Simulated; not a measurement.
## P$_{2}$O$_{5}$: the gap from level to level

A database entry relaxed whole under r2SCAN at zero pressure (Fdd2, No. 43):

```yaml
crystal:
  lattice:
    - [0.00000, 8.18263, 2.66007]
    - [4.06803, 0.00000, 2.66007]
    - [4.06803, 8.18263, 0.00000]
  atoms:
    - { symbol: P, position: [0.50402, 0.49430, 0.34545] }
    - { symbol: P, position: [0.49430, 0.50402, 0.65624] }
    - { symbol: P, position: [0.90455, 0.59376, 0.74598] }
    - { symbol: P, position: [0.59376, 0.90455, 0.75570] }
    - { symbol: O, position: [0.37761, 0.15841, 0.51000] }
    - { symbol: O, position: [0.15841, 0.37761, 0.95398] }
    - { symbol: O, position: [0.74000, 0.29602, 0.87239] }
    - { symbol: O, position: [0.29602, 0.74000, 0.09159] }
    - { symbol: O, position: [0.26635, 0.68101, 0.46108] }
    - { symbol: O, position: [0.68101, 0.26635, 0.59155] }
    - { symbol: O, position: [0.78892, 0.65845, 0.98365] }
    - { symbol: O, position: [0.65845, 0.78892, 0.56899] }
    - { symbol: O, position: [0.64230, 0.64230, 0.35770] }
    - { symbol: O, position: [0.89230, 0.89230, 0.60770] }
```

Its volume is 12.65 Å³ an atom, +1.6 % against the entry's 12.45, a cell as deposited in COD (1996).

Single points on this cell with plane-wave PAW DFT (r2SCAN 500 eV, hybrids 420 eV; fermi-dirac occupations of width 0.020 eV; no moments): r2SCAN on a 6×6×6 Γ-centred mesh; HSE06 on a 2×2×2 Γ-centred mesh; PBE0 on a 2×2×2 Γ-centred mesh.

Task: How do gap, pressure and charges move from level to level?

Result: The runs give:

```json
{"level": "r2SCAN", "gap (eV), or kind": "6.40", "pressure (GPa)": "0.0", "Bader charge of P (e)": "+3.87", "Bader charge of O (e)": "-1.55"}
{"level": "HSE06", "gap (eV), or kind": "7.63", "pressure (GPa)": "-0.7", "Bader charge of P (e)": "+3.86", "Bader charge of O (e)": "-1.55"}
{"level": "PBE0", "gap (eV), or kind": "8.41", "pressure (GPa)": "-0.8", "Bader charge of P (e)": "+3.86", "Bader charge of O (e)": "-1.55"}
```

Under r2SCAN the gap is 6.40 eV, over mesh and band path. HSE06 moves it by +1.23 eV and PBE0 by +2.01 eV; PBE0 keeps its exact exchange at long range, which widens the gap over HSE06's by 0.78 eV on their common mesh.

Caveats: the relaxation kept the start's symmetry; HSE06 is read on its mesh and at the zone's corners, PBE0 on its mesh alone; hybrid pressures are good to a few tenths of a GPa; pressure is positive in compression.

Time and hardware: 4 timed runs behind this (inputs of 14 atoms) took 56 to 84 s of wall time each, on 4 threads of Intel Xeon Platinum 8488C (Sapphire Rapids). Launch command: `dft run input.yaml --threads 4 --pin off --max-ram 10240MiB --backend cpu --events-out ev --progress --plain --runs-dir out`. The hosts were shared, so the times are rough. The program was a development build.
